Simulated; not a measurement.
# From the elastic tensor of GaP at 3 GPa (stress–strain coefficients) to moduli and sound speeds

The calculation used DFT PBE, scalar-relativistic, plane waves, PAW. Plane waves to 420 eV; Γ-centred k mesh 12×12×4; fixed occupations. No spin polarisation.

Symmetry: P6_3mc, No. 186, hexagonal system. The conventional cell has a = 3.834 Å, b = 3.834 Å, c = 6.321 Å, α = 90.00°, β = 90.00°, γ = 120.00°. Around Ga (site symmetry 3m) lie 4 P at 2.35 to 2.36 Å. P (site symmetry 3m) has 4 Ga at 2.35 to 2.36 Å as nearest neighbours.

Relaxed-ion constants (GPa, on the Cartesian axes of the calculation):
C11 = 165.8, C12 = 59.4, C13 = 40.9, C22 = 165.8, C23 = 40.9, C33 = 193.9, C44 = 42.2, C55 = 42.2, C66 = 53.2 GPa; the others vanish.

Density 4.155 g/cm³; 4 atoms in 80.49 Å³.

The values that follow are for a polycrystal of randomly turned grains, by Hill's mean where one number stands.

With S = C⁻¹: B_V = (C11+C22+C33+2(C12+C13+C23))/9, G_V = (C11+C22+C33−C12−C13−C23+3(C44+C55+C66))/15, 1/B_R = S11+S22+S33+2(S12+S13+S23), 15/G_R = 4(S11+S22+S33−S12−S13−S23)+3(S44+S55+S66); Hill is their mean. Then v_l = √((B+4G/3)/ρ), v_t = √(G/ρ), v_m = [(2/v_t³+1/v_l³)/3]^(−1/3) and Θ = (ħ/k_B)·v_m·(6π²n/V)^(1/3) for n atoms in the volume V; E = 9BG/(3B+G), ν = (3B−2G)/(2(3B+G)) and A^U = 5G_V/G_R + B_V/B_R − 6.

```json
{
 "Bulk modulus, Voigt / Reuss / Hill": "89.7 / 89.7 / 89.7 GPa",
 "Shear modulus, Voigt / Reuss / Hill": "53.1 / 50.8 / 52.0 GPa",
 "Young's modulus": "131 GPa",
 "Poisson ratio": "0.257",
 "Pugh ratio B/G": "1.73",
 "Universal anisotropy index": "0.23",
 "Longitudinal and transverse sound speeds": "6187 and 3537 m/s",
 "Debye temperature from the mean sound speed": "430 K"
}
```

This wurtzite form isn't the usual stable structure of the compound at low pressure.

Cost: 1 run of about 9.5 core-minutes, on Intel Xeon Platinum 8488C (Sapphire Rapids) (shared hosts).